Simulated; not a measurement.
The calculation used DFT PBE, scalar-relativistic, plane waves, PAW. Settings: cutoff 420 eV, Γ-centred meshes no coarser than 0.19 Å⁻¹ for metals and 0.3 Å⁻¹ for insulators (2π included), Gaussian smearing.

All energies are static (0 K, no zero-point motion). Larger cells and other orderings weren't all tried, so the list isn't exhaustive. For metals, differences of a few meV/atom aren't resolved. No run is spin-polarised.

Task: Order these relaxed structures of NbSi2 by energy, lowest first, with the energy over the lowest of them.
A.

```cif
data_structure
_symmetry_space_group_name_H-M 'P6_422'
_symmetry_Int_Tables_number 181
_cell_length_a 4.8128
_cell_length_b 4.8128
_cell_length_c 6.6139
_cell_angle_alpha 90.000
_cell_angle_beta 90.000
_cell_angle_gamma 120.000
_cell_volume 132.67
loop_
_atom_site_label
_atom_site_type_symbol
_atom_site_symmetry_multiplicity
_atom_site_Wyckoff_symbol
_atom_site_fract_x
_atom_site_fract_y
_atom_site_fract_z
_atom_site_occupancy
Nb1 Nb 3 c 0.50000 0.00000 0.00000 1
Si1 Si 6 i 0.15923 0.31846 0.00000 1
```

B.

```cif
data_structure
_symmetry_space_group_name_H-M 'Cm'
_symmetry_Int_Tables_number 8
_cell_length_a 8.8996
_cell_length_b 4.3470
_cell_length_c 4.9559
_cell_angle_alpha 90.000
_cell_angle_beta 106.592
_cell_angle_gamma 90.000
_cell_volume 183.75
loop_
_atom_site_label
_atom_site_type_symbol
_atom_site_symmetry_multiplicity
_atom_site_Wyckoff_symbol
_atom_site_fract_x
_atom_site_fract_y
_atom_site_fract_z
_atom_site_occupancy
Nb1 Nb 2 a 0.90351 0.50000 0.42166 1
Nb2 Nb 2 a 0.66726 0.50000 0.81995 1
Si1 Si 2 a 0.99898 0.50000 0.96407 1
Si2 Si 2 a 0.78368 0.00000 0.11846 1
Si3 Si 2 a 0.82067 0.00000 0.64598 1
Si4 Si 2 a 0.57600 0.50000 0.27988 1
```

C.

```cif
data_structure
_symmetry_space_group_name_H-M 'Fd-3m:1'
_symmetry_Int_Tables_number 227
_cell_length_a 6.9544
_cell_length_b 6.9544
_cell_length_c 6.9544
_cell_angle_alpha 90.000
_cell_angle_beta 90.000
_cell_angle_gamma 90.000
_cell_volume 336.34
loop_
_atom_site_label
_atom_site_type_symbol
_atom_site_symmetry_multiplicity
_atom_site_Wyckoff_symbol
_atom_site_fract_x
_atom_site_fract_y
_atom_site_fract_z
_atom_site_occupancy
Nb1 Nb 8 b 0.00000 0.00000 0.50000 1
Si1 Si 16 c 0.12500 0.12500 0.12500 1
```

Result: A (0 meV/atom), B (307 meV/atom), C (579 meV/atom).

Time and hardware: 6 of the runs behind this (PBE cell relaxation) needed 5.4 s to 3.5 min of wall time each (median 87 s), on 1 to 4 threads of various Arm Neoverse processors (where recorded). Launch command of the longest: `dft run input.yaml --threads 1 --pin off --max-ram 2560MiB --backend cpu --events-out ev --progress --plain --runs-dir out`. Some hosts were shared with other jobs. The program was a development build.
